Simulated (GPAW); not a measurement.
Runs of GPAW 26.7.0 on BP. Symmetry: F-43m, No. 216, cubic system. The conventional cell has a = 4.538 Å, b = 4.538 Å, c = 4.538 Å, α = 90.00°, β = 90.00°, γ = 90.00°. P (site symmetry -43m) is surrounded by 4 B at 1.97 Å. B (site symmetry -43m) is surrounded by 4 P at 1.97 Å. 

| task | level | potentials or basis | cell | eigensolver | band path | band points | older calculator (legacy_gpaw) | optimizer | gap on the mesh (eV) | pressure (GPa) | V0 of scaled cells (Å³/atom) | relaxed volume (Å³/atom) | B0 (GPa) |
| --- | --- | --- | --- | --- | --- | --- | --- | --- | --- | --- | --- | --- | --- |
| equation of state | BLYP+D3 | PAW data sets generated in the run's folder for this functional, pw | as given | davidson | - | - | - | - | - | - | 11.85 | - | (a) |
| band structure | BP86 | PAW data sets generated in the run's folder for this functional, pw | as given | - | GXWKGLUWLK,UX | 60 | - | - | 1.30 | 2.8 | - | - | - |
| equation of state | revPBE+D3(BJ) | the program's PAW data sets (release 1.2.1) made for this functional, pw | as given | - | - | - | - | - | - | - | 11.30 | - | (c) |
| band structure | optB88-vdW | GPAW PAW data sets (gpaw-data 1.2.1), pw | as given | - | GXWKGLUWLK,UX | 60 | yes | - | 1.39 | - | - | - | - |
| equation of state | BLYP | PAW data sets generated in the run's folder for this functional, pw | as given | davidson | - | - | - | - | - | - | 12.15 | - | 149 |
| single point | TB-mBJ | GPAW PAW data sets for LDA (gpaw-data 1.2.1), pw | as given | - | - | - | - | - | 1.90 | - | - | - | - |
| relaxation of cell and atoms | RPBE+D3(BJ) | the program's PAW data sets (release 1.2.1) made for this functional, pw | relaxed | - | - | - | - | LBFGS | 1.12 | -0.1 | - | 10.63 | - |
| relaxation of cell and atoms | PBEsol+D3(BJ) | PAW data sets generated in the run's folder for this functional, pw | relaxed | - | - | - | - | LBFGS | (b) | 0.1 | - | 11.31 | - |

Alike in all rows: no spin polarisation; k mesh 10 × 10 × 10; cutoff (eV) 800; smearing fermi-dirac 0.05 eV.

Fill in the values left out.

(a) 156; (b) 1.09; (c) 175.

Caveats: the PAW data sets were made with another functional, which shifts forces and pressure a little (some runs); the real-space grid changes only in steps as the cell moves (some runs); a model potential gives levels but no total energy (some runs).

A k mesh can miss the band edges.

Not every run made on this cell is shown here.

Timing: 8 timed runs behind this (inputs of 2 atoms) took 26 to 88 s of wall time each (median 53 s), on one thread of various Arm Neoverse and Intel Xeon processors. Of these: BP86 band structure, 26 s; PBEsol+D3(BJ) cell relaxation, 37 s; RPBE+D3(BJ) cell relaxation, 50 s; optB88-vdW band structure, 56 s; revPBE+D3(BJ) equation of state, 70 s; BLYP+D3 equation of state, 88 s. The times give a sense of scale, and aren't a controlled comparison. The hosts were shared with other jobs.
